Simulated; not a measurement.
Write the native input for the program that does the following.

```yaml
Task: band structure
Functional: HSE06
Potentials_or_basis: built-in PAW
Cutoff: "420 eV (not typed: the program's choice for these potentials)"
k_mesh: 6 × 6 × 4
Occupations: fermi-dirac, width 0.05 eV
Spin: no spin polarisation
Path: "[[\"G\", \"M\", \"K\", \"G\", \"A\", \"L\", \"H\", \"A\"], [\"L\", \"M\"], [\"K\", \"H\"]]"
Points_for_each_segment_of_the_path: 4
```

The system is MgSe.

```
Se Mg
1.0
     4.22147    0.00000    0.00000
    -2.11073    3.65590    0.00000
     0.00000    0.00000    6.81672
Se Mg
2 2
Direct
  0.33333 0.66667 0.37669
  0.66667 0.33333 0.87669
  0.33333 0.66667 0.99831
  0.66667 0.33333 0.49831
```

The cell comes from a database or a generator and needn't be the stable form of this composition.

One way to write it, as run:

input

```
crystal:
  lattice:
    - [4.2214672133, 0.0, 0.0]
    - [-2.1107336067, 3.655897848, 0.0]
    - [0.0, 0.0, 6.81671783]
  atoms:
    - { symbol: Se, position: [0.3333333333, 0.6666666667, 0.37668776] }
    - { symbol: Se, position: [0.6666666667, 0.3333333333, 0.87668776] }
    - { symbol: Mg, position: [0.3333333333, 0.6666666667, 0.99831224] }
    - { symbol: Mg, position: [0.6666666667, 0.3333333333, 0.49831224] }
hamiltonian:
  xc: hse06
  pseudopotentials: { kind: paw }
kpoints:
  mp_grid: { grid: [6, 6, 4] }
  band_path:
    path:
      - [[0.0, 0.0, 0.0], [0.5, 0.0, 0.0], [0.3333333333, 0.3333333333, 0.0], [0.0, 0.0, 0.0], [0.0, 0.0, 0.5], [0.5, 0.0, 0.5], [0.3333333333, 0.3333333333, 0.5], [0.0, 0.0, 0.5]]
      - [[0.5, 0.0, 0.5], [0.5, 0.0, 0.0]]
      - [[0.3333333333, 0.3333333333, 0.0], [0.3333333333, 0.3333333333, 0.5]]
    npoints: 4
scf:
  occupations: { method: fermi_dirac, width: 0.05 }
  n_extra_bands: 10
output:
  forces: true
  stress: true
  eigenvalues: true
  fatbands: false
  write_density: true
  write_potential: true
  elf: true
  volumetric_format: npy
```

Results of the run:

- Pressure: 0.1 GPa
- Largest force: 0.010 eV/Å
- Band gap on the k mesh: 3.64 eV, direct
- Band gap along the path: 3.64 eV, direct

Caveat: the PAW data sets come from PBE, with cores solved anew for the run's functional, which leaves a small shift of forces and pressure; the thresholds are loose for stress.

It took 82 s on 1 × NVIDIA H100 80GB HBM3 with 2 threads of AMD EPYC 7R13 Processor (Zen 3), with other jobs on the host, peak memory 3.2 GiB.
